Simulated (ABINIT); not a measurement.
MgBr2:

```
CELL_PARAMETERS angstrom
3.81000 0.00000 0.00000
-1.90500 3.29956 0.00000
0.00000 0.00000 6.26000
ATOMIC_POSITIONS crystal
Br 0.66667 0.33333 0.75000
Br 0.33333 0.66667 0.25000
Mg 0.00000 0.00000 0.00000
```

* Program: ABINIT 10.8.3 (patched build)
* Task: single point
* Functional: PBE
* Potentials or basis: JTH PAW PBE v2.0
* Cutoff: 517 eV
* k mesh: 8 × 8 × 5
* Occupations: fermi-dirac, width 0.05 eV
* Spin: no spin polarisation

On this cell: pressure 0.7 GPa; largest force 0.340 eV/Å; band gap on the k mesh 4.27 eV, direct.

The same run follows on a disturbed copy (atoms moved at random, drawn with an rms of 0.05 Å):

```
Br Mg
1.0
     3.81000    0.00000    0.00000
    -1.90500    3.29956    0.00000
     0.00000    0.00000    6.26000
Br Mg
2 1
Cartesian
  1.8743 1.0754 4.7097
  -0.0300 2.1912 1.6100
  -0.0066 0.0231 -0.0236
```

Q: What changes?

A: The energy moves by +8.2 meV/atom; pressure 0.5 GPa; largest force 0.605 eV/Å; band gap on the k mesh 4.17 eV, direct.

Forces in eV/Å, atoms in the order of the input:
```
Br   0.043  0.085  0.246
Br   0.019  0.033 -0.604
Mg  -0.062 -0.117  0.358
```

Stress tensor (GPa, compression positive):
```
 0.98  0.04 -0.07
 0.04  0.89 -0.13
-0.07 -0.13 -0.46
```

Caveats: an odd mesh through Γ misses points on the zone boundary, where band edges often lie; the cell's inner coordinates are idealised or old, which leaves forces on the atoms; this functional lacks dispersion, which binds the layers, so the pressure and a relaxed spacing across them are unreliable (some runs).

Of two timed runs behind this (PBE single point; inputs of 3 atoms), the shorter needed 43 s of wall time and the longer 3.3 min, on one thread of Arm Neoverse V1. Launch command: `abinit run.abi > log 2>&1`. The hosts were shared with other jobs.
